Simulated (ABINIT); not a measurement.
# SiC (Moissanite 3C) (F-43m) in ABINIT: a series of runs

One crystal, SiC (Moissanite 3C), is run at these levels: BLYP, rPW86PBE, HLE16; tasks: band structure.

All numbers are computed with ABINIT 10.8.3 (patched build); they aren't measurements. Logs are shortened: lines on timing, memory, paths and dates and some standing lists are left out, and cuts for length are marked. The log counts tension as positive stress, the text compression.

**Measured values to compare with.**

From “Insight into the structural, elastic and electronic properties of a new orthorhombic 6O-SiC polytype”, 2020, pmc:7200658, for a bulk crystal of SiC: band gap 2.4 eV (indirect).

How close the calculation comes is told below.

## 1. Starting point

The structure is cubic, space group F-43m (No. 216). Conventional cell: a = 4.358 Å, b = 4.358 Å, c = 4.358 Å, α = 90.00°, β = 90.00°, γ = 90.00°. Si (site symmetry -43m) has 4 C at 1.89 Å as nearest neighbours. C (site symmetry -43m) is surrounded by 4 Si at 1.89 Å.

## 2. Band structure, BLYP

Input file run.abi:

```
# Datasets: ground state, then fixed potential
ndtset 2

# Pseudopotentials
pp_dirpath "./"
pseudos "Si.upf, C.upf"

# Structure
acell 3.0815713524 3.0815713524 3.0815713524 Angstrom
rprim
     0.0000000000     0.7071067812     0.7071067812
     0.7071067812     0.0000000000     0.7071067812
     0.7071067812     0.7071067812     0.0000000000
ntypat 2
znucl 14 6
natom 2
typat 1 2
xred
     0.0000000000     0.0000000000     0.0000000000
     0.7500000000     0.7500000000     0.7500000000

# Plane-wave basis
ecut 1115.666836 eV

# Exchange and correlation
ixc -106131

# Bands and occupations
occopt 3
tsmear 0.05 eV

# SCF cycle
nstep 100

# Output
iomode 3
prtwf 0
prteig 0
prtebands 0
enunit 1
prtden1 1

# Dataset 1
kptopt1 1
ngkpt1 10 10 10
nshiftk1 1
shiftk1 0.0 0.0 0.0
nband1 8
tolvrs1 1.0e-10

# Dataset 2: bands along G-X-W-K-G-L-U-W-L-K
iscf2 -2
getden2 1
nband2 12
nbdbuf2 2
tolwfr2 1.0e-12
kptopt2 -9
ndivsm2 5
prteig2 1
kptbounds2
     0.0000000000     0.0000000000     0.0000000000
     0.5000000000     0.0000000000     0.5000000000
     0.5000000000     0.2500000000     0.7500000000
     0.3750000000     0.3750000000     0.7500000000
     0.0000000000     0.0000000000     0.0000000000
     0.5000000000     0.5000000000     0.5000000000
     0.6250000000     0.2500000000     0.6250000000
     0.5000000000     0.2500000000     0.7500000000
     0.5000000000     0.5000000000     0.5000000000
     0.3750000000     0.3750000000     0.7500000000
```

Potentials or basis: PseudoDojo NC SR PBE v0.4.1 standard.

The run is started by

```bash
> abinit run.abi > log 2>&1
```

run.abo:

```text
.Version 10.8.3 of ABINIT
 DATASET    1 : space group F-4 3 m (#216); Bravais cF (face-center cubic)
================================================================================
 Values of the parameters that define the memory need for DATASET  1.
     intxc =       0    ionmov =       0      iscf =       7    lmnmax =       6
     lnmax =       6     mgfft =      36  mpssoang =       3    mqgrid =    3001
     natom =       2  nloc_mem =       1    nspden =       1   nspinor =       1
    nsppol =       1      nsym =      24    n1xccc =    2501    ntypat =       2
    occopt =       3   xclevel =       2
       mpw =        1780          nfft =       46656          nkpt =          47
================================================================================
================================================================================

 DATASET    2 : space group F-4 3 m (#216); Bravais cF (face-center cubic)
================================================================================
 Values of the parameters that define the memory need for DATASET  2.
     intxc =       0    ionmov =       0      iscf =      -2    lmnmax =       6
     lnmax =       6     mgfft =      36  mpssoang =       3    mqgrid =    3001
     natom =       2  nloc_mem =       1    nspden =       1   nspinor =       1
    nsppol =       1      nsym =      24    n1xccc =    2501    ntypat =       2
    occopt =       3   xclevel =       2
       mpw =        1799          nfft =       46656          nkpt =          87
================================================================================
================================================================================

--------------------------------------------------------------------------------
------------- Echo of variables that govern the present computation ------------
--------------------------------------------------------------------------------
 -outvars: echo values of preprocessed input variables --------
            acell      5.8233258935E+00  5.8233258935E+00  5.8233258935E+00 Bohr
              amu      2.80855000E+01  1.20110000E+01
             ecut      4.10000000E+01 Hartree
           enunit           1
           getden1          0
           getden2          1
             iscf1          7
             iscf2         -2
                       outvar_i_n : Printing only first  50 k-points.
              ixc     -106131
           jdtset        1    2
                       outvar_i_n : Printing only first  50 k-points.
           kptopt1          1
           kptopt2         -9
         kptrlatt       10    0    0      0   10    0      0    0   10
          kptrlen1     5.82332589E+01
          kptrlen2     3.00000000E+01
            natom           2
            nband1          8
            nband2         12
           nbdbuf1          0
           nbdbuf2          2
           ndtset           2
           ndivsm1          0
           ndivsm2          5
            ngfft          36      36      36
             nkpt1         47
             nkpt2         87
            nstep         100
             nsym          24
           ntypat           2
           occopt           3
        prtebands           0
           prteig1          0
           prteig2          1
            prtwf           0
            rprim      0.0000000000E+00  7.0710678120E-01  7.0710678120E-01
                       7.0710678120E-01  0.0000000000E+00  7.0710678120E-01
                       7.0710678120E-01  7.0710678120E-01  0.0000000000E+00
           shiftk1     0.00000000E+00  0.00000000E+00  0.00000000E+00
           shiftk2     5.00000000E-01  5.00000000E-01  5.00000000E-01
          spgroup         216
           tolvrs1     1.00000000E-10
           tolvrs2     0.00000000E+00
           tolwfr1     0.00000000E+00
           tolwfr2     1.00000000E-12
           tsmear      1.83746611E-03 Hartree
            typat      1  2
                       outvars : Printing only first  50 k-points.
           xangst      0.0000000000E+00  0.0000000000E+00  0.0000000000E+00
                       3.2685000001E+00  3.2685000001E+00  3.2685000001E+00
            xcart      0.0000000000E+00  0.0000000000E+00  0.0000000000E+00
                       6.1765698426E+00  6.1765698426E+00  6.1765698426E+00
             xred      0.0000000000E+00  0.0000000000E+00  0.0000000000E+00
[... 186 lines left out ...]
 Non-SCF case, kpt    1 (  0.00000  0.00000  0.00000), residuals and eigenvalues=
  1.55E-13  1.65E-13  1.32E-13  4.60E-13  1.33E-13  4.32E-13  8.79E-13  4.80E-13
  7.51E-13  5.58E-13  2.42E-08  3.14E-13
 -2.9317E-01  2.6847E-01  2.6847E-01  2.6847E-01  5.0545E-01  5.4295E-01
  5.4295E-01  5.4295E-01  8.0832E-01  8.0832E-01  8.8611E-01  9.1528E-01
 Non-SCF case, kpt    2 (  0.03571  0.00000  0.03571), residuals and eigenvalues=
  4.35E-13  9.41E-13  5.42E-13  2.99E-13  3.17E-13  7.74E-13  2.30E-13  3.52E-13
  4.36E-13  2.70E-13  5.11E-08  1.27E-04
 -2.9195E-01  2.6463E-01  2.6610E-01  2.6610E-01  5.0893E-01  5.3969E-01
  5.4644E-01  5.4644E-01  7.9092E-01  8.0969E-01  8.8990E-01  9.1852E-01
 Non-SCF case, kpt    3 (  0.07143  0.00000  0.07143), residuals and eigenvalues=
  6.13E-13  9.67E-13  3.04E-13  5.41E-13  4.15E-13  6.00E-13  3.01E-13  2.37E-13
  8.17E-13  7.31E-13  3.60E-07  1.68E-10
 -2.8831E-01  2.5385E-01  2.5940E-01  2.5940E-01  5.1697E-01  5.3170E-01
[... 407 lines left out ...]
  4.32E-13  6.95E-13  3.81E-13  5.49E-13  2.33E-13  4.36E-13  3.86E-13  4.32E-13
  3.33E-13  3.44E-13  1.36E-07  2.50E-06
 -1.2493E-01  1.3639E-03  8.4720E-02  1.8674E-01  4.1493E-01  5.9710E-01
  6.6978E-01  6.8965E-01  7.6353E-01  8.4401E-01  1.0580E+00  1.0992E+00
 Non-SCF case, kpt   86 (  0.38889  0.38889  0.72222), residuals and eigenvalues=
  5.98E-13  4.91E-13  3.88E-13  3.70E-13  1.96E-13  6.26E-13  3.64E-13  8.72E-13
  3.40E-13  3.94E-13  6.05E-07  1.30E-04
 -1.1686E-01  5.8970E-03  7.1059E-02  1.8025E-01  4.0306E-01  5.8137E-01
  6.9276E-01  7.1168E-01  7.5533E-01  8.4804E-01  1.0740E+00  1.1286E+00
 Non-SCF case, kpt   87 (  0.37500  0.37500  0.75000), residuals and eigenvalues=
  5.74E-13  3.28E-13  4.21E-13  5.51E-13  3.24E-13  3.96E-13  4.21E-13  1.85E-13
  2.66E-13  9.13E-13  9.95E-07  7.05E-04
 -1.1191E-01  4.5317E-03  7.0634E-02  1.7502E-01  3.9361E-01  5.6087E-01
  7.0958E-01  7.3133E-01  7.5336E-01  8.6149E-01  1.0762E+00  1.1622E+00

--- !ResultsGS
iteration_state: {dtset: 2, }
comment   : Summary of ground state results
lattice_vectors:
- [  0.0000000,   4.1177132,   4.1177132, ]
- [  4.1177132,   0.0000000,   4.1177132, ]
- [  4.1177132,   4.1177132,   0.0000000, ]
lattice_lengths: [   5.82333,    5.82333,    5.82333, ]
lattice_angles: [ 60.000,  60.000,  60.000, ] # degrees, (23, 13, 12)
lattice_volume:   1.3963629E+02
convergence: {deltae:  0.000E+00, res2:  0.000E+00, residm:  9.986E-13, diffor:  0.000E+00, }
etotal    :  -1.01916378E+01
entropy   :   0.00000000E+00
fermie    :   3.00378385E-01
cartesian_stress_tensor: null
pressure_GPa: null
xred      :
- [  0.0000E+00,   0.0000E+00,   0.0000E+00, Si]
- [  7.5000E-01,   7.5000E-01,   7.5000E-01,  C]
cartesian_forces: null
force_length_stats: {min: null, max: null, mean: null, }
...

 Integrated electronic density in atomic spheres:
 ------------------------------------------------
 Atom  Sphere_radius  Integrated_density
    1        2.00000          1.91965785
    2        2.00000          4.26290273
================================================================================

 ----iterations are completed or convergence reached----

 Mean square residual over all n,k,spin=   51.187E-14; max=  99.858E-14
 reduced coordinates (array xred) for    2 atoms
       0.000000000000      0.000000000000      0.000000000000
       0.750000000000      0.750000000000      0.750000000000

 cartesian coordinates (angstrom) at end:
    1      0.00000000000000     0.00000000000000     0.00000000000000
    2      3.26850000005054     3.26850000005054     3.26850000005054
 length scales=  5.823325893479  5.823325893479  5.823325893479 bohr
              =  3.081571352400  3.081571352400  3.081571352400 angstroms
 Eigenvalues (   eV  ) for nkpt=  87  k points:
 kpt#   1, nband= 12, wtk=  1.00000, kpt=  0.0000  0.0000  0.0000 (reduced coord)
  -7.97743    7.30551    7.30551    7.30551   13.75396   14.77447   14.77447   14.77447
  21.99543   21.99543   24.11242   24.90613
 kpt#   2, nband= 12, wtk=  1.00000, kpt=  0.0357  0.0000  0.0357 (reduced coord)
  -7.94439    7.20101    7.24090    7.24090   13.84878   14.68569   14.86927   14.86927
  21.52202   22.03286   24.21529   24.99430
 kpt#   3, nband= 12, wtk=  1.00000, kpt=  0.0714  0.0000  0.0714 (reduced coord)
  -7.84544    6.90770    7.05870    7.05870   14.06736   14.46831   15.14128   15.14128
  20.54566   22.14504   24.59959   25.17040
 kpt#   4, nband= 12, wtk=  1.00000, kpt=  0.1071  0.0000  0.1071 (reduced coord)
  -7.68107    6.47080    6.78750    6.78750   13.92625   14.55165   15.55953   15.55953
  19.52564   22.33159   25.23022   25.49999
 kpt#   5, nband= 12, wtk=  1.00000, kpt=  0.1429  0.0000  0.1429 (reduced coord)
  -7.45219    5.93522    6.46100    6.46100   13.44671   14.80033   16.08690   16.08690
  18.71675   22.59179   25.95899   26.02806
 kpt#   6, nband= 12, wtk=  1.00000, kpt=  0.1786  0.0000  0.1786 (reduced coord)
  -7.16011    5.33306    6.10930    6.10930   12.88011   14.78437   16.68917   16.68917
[... 230 lines left out ...]
  -3.87783   -0.43087    3.62746    5.50504   12.11347   15.86694   16.79776   18.51090
  21.43713   23.27443   26.73212   29.29746
 kpt#  84, nband= 12, wtk=  1.00000, kpt=  0.4167  0.4167  0.6667 (reduced coord)
  -3.64372   -0.18834    2.91349    5.28480   11.67575   16.29664   17.51491   18.45964
  21.06401   23.05384   27.80763   29.53879
 kpt#  85, nband= 12, wtk=  1.00000, kpt=  0.4028  0.4028  0.6944 (reduced coord)
  -3.39964    0.03711    2.30536    5.08134   11.29074   16.24781   18.22568   18.76625
  20.77675   22.96673   28.79077   29.91041
 kpt#  86, nband= 12, wtk=  1.00000, kpt=  0.3889  0.3889  0.7222 (reduced coord)
  -3.17989    0.16046    1.93362    4.90481   10.96786   15.81993   18.85083   19.36573
  20.55367   23.07645   29.22635   30.71162
 kpt#  87, nband= 12, wtk=  1.00000, kpt=  0.3750  0.3750  0.7500 (reduced coord)
  -3.04516    0.12331    1.92204    4.76251   10.71077   15.26212   19.30853   19.90056
  20.50001   23.44234   29.28500   31.62621

== END DATASET(S) ==============================================================
================================================================================

 -outvars: echo values of variables after computation  --------
            acell      5.8233258935E+00  5.8233258935E+00  5.8233258935E+00 Bohr
           etotal1    -1.0191637822E+01
            fcart1    -1.0217462771E-30 -1.0217462771E-30  3.0652388312E-30
                       1.0217462771E-30  1.0217462771E-30 -3.0652388312E-30
            rprim      0.0000000000E+00  7.0710678120E-01  7.0710678120E-01
                       7.0710678120E-01  0.0000000000E+00  7.0710678120E-01
                       7.0710678120E-01  7.0710678120E-01  0.0000000000E+00
           strten1    -3.3129793049E-04 -3.3129793049E-04 -3.3129793049E-04
                       0.0000000000E+00  0.0000000000E+00  0.0000000000E+00
           xangst      0.0000000000E+00  0.0000000000E+00  0.0000000000E+00
                       3.2685000001E+00  3.2685000001E+00  3.2685000001E+00
             xred      0.0000000000E+00  0.0000000000E+00  0.0000000000E+00
                       7.5000000000E-01  7.5000000000E-01  7.5000000000E-01
 Calculation completed.
```

Wall time 49 s (1 thread of Arm Neoverse V1, shared host); peak memory 0.14 GiB.

Results:

* Free energy: -277.3286 eV
* Pressure: 9.7 GPa
* Band gap on the k mesh: 1.70 eV, indirect (least direct gap 4.82 eV)
* Band gap along the path: 1.70 eV, indirect (least direct gap 4.82 eV)
* Valence electrons inside the program's atomic spheres: Si 1.92; C 4.26

Levels at the corners of the path, in eV from the valence-band top:
```
point  band 1  band 2  band 3  band 4  band 5  band 6  band 7  band 8
    Γ  -15.28    0.00    0.00    0.00    6.45    7.47    7.47    7.47
    X  -10.34   -7.70   -3.12   -3.12    1.70    4.57   14.15   14.15
    W  -10.12   -6.95   -4.86   -4.53    5.44    9.55    9.65   10.03
    K  -10.35   -7.18   -5.38   -2.54    3.41    7.96   12.00   12.60
    Γ  -15.28    0.00    0.00    0.00    6.45    7.47    7.47    7.47
    L  -11.78   -8.38   -1.04   -1.04    5.61    7.45    7.45   10.37
    U  -10.35   -7.18   -5.38   -2.54    3.41    7.96   12.00   12.60
    W  -10.12   -6.95   -4.86   -4.53    5.44    9.55    9.65   10.03
    L  -11.78   -8.38   -1.04   -1.04    5.61    7.45    7.45   10.37
    K  -10.35   -7.18   -5.38   -2.54    3.41    7.96   12.00   12.60
```

Caveat: the potentials were made for another functional, which shifts forces and pressure.

## 3. Band structure, rPW86PBE

run.abi, as its differences from that of step 2:

```diff
@@ -5,6 +5,6 @@
 pp_dirpath "./"
-pseudos "Si.upf, C.upf"
+pseudos "Si.GGA_PBE-JTH.xml, C.GGA_PBE-JTH.xml"
 
 # Structure
-acell 3.0815713524 3.0815713524 3.0815713524 Angstrom
+acell 5.8233258895 5.8233258895 5.8233258895
 rprim
@@ -22,6 +22,7 @@
 # Plane-wave basis
-ecut 1115.666836 eV
+ecut 544.227725 eV
+pawecutdg 40.0
 
 # Exchange and correlation
-ixc -106131
+ixc -144130
 
@@ -39,3 +40,3 @@
 prtebands 0
-enunit 1
+enunit 2
 prtden1 1
@@ -48,3 +49,3 @@
 nband1 8
-tolvrs1 1.0e-10
+tolvrs1 1.0e-9
 
@@ -59,2 +60,3 @@
 prteig2 1
+prtvol2 -3
 kptbounds2
```

Potentials or basis: JTH PAW PBE v2.0.

The run is started by

```bash
> abinit run.abi > log 2>&1
```

It took 35 s on 1 thread of Arm Neoverse V1, shared host; peak memory 0.14 GiB.

It converged, with:

* Free energy: -266.2047 eV
* Pressure: 7.3 GPa
* Band gap on the k mesh: 1.66 eV, indirect (least direct gap 4.83 eV)
* Band gap along the path: 1.66 eV, indirect (least direct gap 4.83 eV)
* Valence electrons inside the program's atomic spheres: Si 1.71; C 2.59

Levels at the corners of the path, in eV from the valence-band top:
| point | band 2 | band 3 | band 4 | band 5 | band 6 | band 7 |
| --- | --- | --- | --- | --- | --- | --- |
| Γ | 0.00 | 0.00 | 0.00 | 6.33 | 7.32 | 7.32 |
| X | -7.79 | -3.17 | -3.17 | 1.66 | 4.48 | 14.14 |
| W | -7.06 | -4.89 | -4.59 | 5.45 | 9.42 | 9.58 |
| K | -7.28 | -5.43 | -2.58 | 3.36 | 7.90 | 11.97 |
| Γ | 0.00 | 0.00 | 0.00 | 6.33 | 7.32 | 7.32 |
| L | -8.44 | -1.07 | -1.07 | 5.50 | 7.38 | 7.38 |
| U | -7.28 | -5.43 | -2.58 | 3.36 | 7.90 | 11.97 |
| W | -7.06 | -4.89 | -4.59 | 5.45 | 9.42 | 9.58 |
| L | -8.44 | -1.07 | -1.07 | 5.50 | 7.38 | 7.38 |
| K | -7.28 | -5.43 | -2.58 | 3.36 | 7.90 | 11.97 |

Caveat: the PAW data sets were made with another functional, which shifts forces and pressure a little.

## 4. Band structure, HLE16

run.abi, as its differences from that of step 3:

```diff
@@ -1,10 +1,7 @@
-# Datasets: ground state, then fixed potential
 ndtset 2
 
-# Pseudopotentials
 pp_dirpath "./"
-pseudos "Si.GGA_PBE-JTH.xml, C.GGA_PBE-JTH.xml"
+pseudos "Si.upf, C.upf"
 
-# Structure
-acell 5.8233258895 5.8233258895 5.8233258895
+acell 3.0815713524 3.0815713524 3.0815713524 Angstrom
 rprim
@@ -21,10 +18,6 @@
 
-# Plane-wave basis
-ecut 544.227725 eV
-pawecutdg 40.0
+ecut 41.0
 
-# Exchange and correlation
-ixc -144130
+ixc -545
 
-# Bands and occupations
 occopt 3
@@ -32,6 +25,4 @@
 
-# SCF cycle
 nstep 100
 
-# Output
 iomode 3
@@ -40,6 +31,4 @@
 prtebands 0
-enunit 2
 prtden1 1
 
-# Dataset 1
 kptopt1 1
@@ -49,5 +38,4 @@
 nband1 8
-tolvrs1 1.0e-9
+tolvrs1 1.0e-10
 
-# Dataset 2: bands along G-X-W-K-G-L-U-W-L-K
 iscf2 -2
@@ -58,3 +46,3 @@
 kptopt2 -9
-ndivsm2 5
+ndivsm2 6
 prteig2 1
```

Potentials or basis: PseudoDojo NC SR PBE v0.4.1 standard.

The run is started by

```bash
> abinit run.abi > log 2>&1
```

It took 57 s on 1 thread of Arm Neoverse V1, shared host; peak memory 0.14 GiB.

The run converged. Its results:

```
Free energy                                           : -300.3875 eV
Pressure                                              : -41.3 GPa
Band gap on the k mesh                                : 2.19 eV, indirect (least direct gap 5.21 eV)
Band gap along the path                               : 2.19 eV, indirect (least direct gap 5.21 eV)
Valence electrons inside the program's atomic spheres : Si 1.93; C 4.35
```

Levels at the corners of the path, in eV from the valence-band top:
```tsv
point	band 1	band 2	band 3	band 4	band 5	band 6	band 7	band 8	band 9
Γ	-15.08	0.00	0.00	0.00	6.62	7.65	7.65	7.65	14.90
X	-10.29	-7.53	-3.02	-3.02	2.19	5.03	14.23	14.23	15.11
W	-10.10	-6.85	-4.59	-4.29	5.77	9.54	9.89	10.62	14.41
K	-10.31	-7.05	-5.10	-2.46	3.85	8.24	12.15	12.77	13.42
Γ	-15.08	0.00	0.00	0.00	6.62	7.65	7.65	7.65	14.90
L	-11.70	-8.10	-1.02	-1.02	5.84	7.74	7.74	10.73	17.19
U	-10.31	-7.05	-5.10	-2.46	3.85	8.24	12.15	12.77	13.42
W	-10.10	-6.85	-4.59	-4.29	5.77	9.54	9.89	10.62	14.41
L	-11.70	-8.10	-1.02	-1.02	5.84	7.74	7.74	10.73	17.19
K	-10.31	-7.05	-5.10	-2.46	3.85	8.24	12.15	12.77	13.42
```

Caveat: the cell as given lies far from equilibrium; the potentials were made for a functional far from this one; so large a pressure means that the cell lies far from this level's equilibrium, or that cutoff or potentials fall short; the potentials were made for another functional, which shifts forces and pressure.

## 5. Overview

```csv
level,potentials or basis,cutoff (eV),fine-grid cutoff,gap on the mesh (eV),pressure (GPa)
BLYP,PseudoDojo NC SR PBE v0.4.1 standard,1116,-,1.70,9.7
rPW86PBE,JTH PAW PBE v2.0,544,1088.46 eV,1.66,7.3
HLE16,PseudoDojo NC SR PBE v0.4.1 standard,1116,-,2.19,-41.3
```

Alike in all rows: task band structure; no spin polarisation; cell as given; k mesh 10 × 10 × 10; smearing fermi-dirac 0.05 eV.

Caveats: the potentials were made for another functional, which shifts forces and pressure (some runs); the PAW data sets were made with another functional, which shifts forces and pressure a little (some runs); the cell as given lies far from equilibrium (some runs); the potentials were made for a functional far from this one (some runs); so large a pressure means that the cell lies far from this level's equilibrium, or that cutoff or potentials fall short (some runs).

Total energies depend on the potentials used, so only differences within one code and one set of settings carry meaning.

## 6. Comparison with measurements

Step 2. Against the measured gap of SiC, 2.4 eV (indirect; quoted in “Insight into the structural, elastic and electronic properties of a new orthorhombic 6O-SiC polytype”, 2020, pmc:7200658), the calculated 1.70 eV is off by -0.70 eV. The value is that of BLYP, without temperature or zero-point motion. Semilocal functionals fall short of measured gaps as a rule.

Step 3. Measured gap of SiC: 2.4 eV (indirect; quoted in “Insight into the structural, elastic and electronic properties of a new orthorhombic 6O-SiC polytype”, 2020, pmc:7200658). This calculation gives 1.66 eV (-0.74 eV). The value is that of rPW86PBE, without temperature or zero-point motion.
